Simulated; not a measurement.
A plane-wave DFT run (scalar-relativistic PAW potentials unless the input names others): input and command.

```yaml
crystal:
  lattice:
    - [2.9169619182, 0.0, 0.0]
    - [-1.4584809591, 2.526163123, 0.0]
    - [0.0, 0.0, 4.8900309]
  atoms:
    - { symbol: AUx, position: [0.3343254243, 0.666686257, 0.7499936258] }
    - { symbol: Au, position: [0.6656745757, 0.333313743, 0.2500063742] }
basis:
  ecutwfc: 420
kpoints:
  mp_grid: { grid: [12, 12, 8] }
hamiltonian:
  xc: pbe
scf:
  occupations: { method: gaussian, width: 0.15 }
  max_iter: 50
output:
  forces: true
  eigenvalues: true
  stress: true
```

```bash
dft run input.yaml --threads 1 --pin off --max-ram 2560MiB --backend cpu --events-out ev --progress --plain --runs-dir out
```

Question: What is wrong with this input?

Answer: The program refuses it, because of an unknown element (crystal.atoms[0].symbol: "Au" → "AUx"). With the sound run's settings it is accepted.

Abridged log:
```
Error: YAML parse error: error: line 7 column 17: `AUx` is not an element symbol (H … Og, case-exact)
 --> <input>:7:17
  |
5 |     - [0.0, 0.0, 4.8900309]
6 |   atoms:
7 |     - { symbol: AUx, position: [0.3343254243, 0.666686257, 0.7499936258] }
  |                 ^ `AUx` is not an element symbol (H … Og, case-exact)
8 |     - { symbol: Au, position: [0.6656745757, 0.333313743, 0.2500063742] }
9 | basis:
  |
```